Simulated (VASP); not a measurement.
Crystal: CaZn5.

```
Zn Ca
1.0
     5.30702    0.00000    0.00000
    -2.65351    4.59601    0.00000
     0.00000    0.00000    4.19445
Zn Ca
5 1
Cartesian
  2.6535 1.5320 0.0000
  0.0000 3.0640 0.0000
  -1.3268 2.2980 2.0972
  1.3268 2.2980 2.0972
  2.6535 0.0000 2.0972
  0.0000 0.0000 0.0000
```

The cell comes from a database or a generator and needn't be the stable form of this composition.

| Property | Result |
| --- | --- |
| Program | VASP 6.6.1 |
| Task | single point |
| Functional | PBE |
| Potentials or basis | VASP PAW PBE potentials, release 64 (Zn, Ca_sv) |
| Cutoff | 520 eV |
| k mesh | 6 × 6 × 6 |
| Occupations | fermi-dirac, width 0.05 eV |
| Spin | no spin polarisation |

On this cell: pressure 3.1 GPa; largest force under 0.003 eV/Å; band gap on the k mesh none (metal or under the smearing width).

The same run follows on a disturbed copy (atoms moved at random, drawn with an rms of 0.05 Å):

```
Zn Ca
1.0
     5.30702    0.00000    0.00000
    -2.65351    4.59601    0.00000
     0.00000    0.00000    4.19445
Zn Ca
5 1
Direct
  0.65943 0.33781 0.00727
  0.32459 0.66490 0.99676
  0.99769 0.50645 0.49856
  0.50701 0.49563 0.49694
  0.49732 0.99900 0.51652
  0.99291 0.99141 0.99453
```

Task: What does the disturbed cell give?

Result: The energy (extrapolated to zero smearing) moves by +8.4 meV/atom; pressure 3.4 GPa; largest force 0.593 eV/Å; band gap on the k mesh none (metal or under the smearing width).

Forces in eV/Å, atoms in the order of the input:
```
Zn   0.196 -0.217 -0.132
Zn   0.158 -0.105  0.230
Zn   0.185 -0.097  0.031
Zn  -0.534  0.230  0.117
Zn   0.085 -0.065 -0.332
Ca  -0.089  0.254  0.086
```

Stress tensor (GPa, compression positive):
```
 3.18  0.01 -0.06
 0.01  3.30  0.02
-0.06  0.02  3.62
```

Run times: of two timed runs behind this (PBE single point; inputs of 6 atoms), the shorter took 2.6 min of wall time and the longer 9.4 min, on one MPI rank of AMD EPYC 7R43 (Zen 3). Launch command: `mpirun -np 1 vasp_std > vasp.out`. The hosts were shared with other jobs.
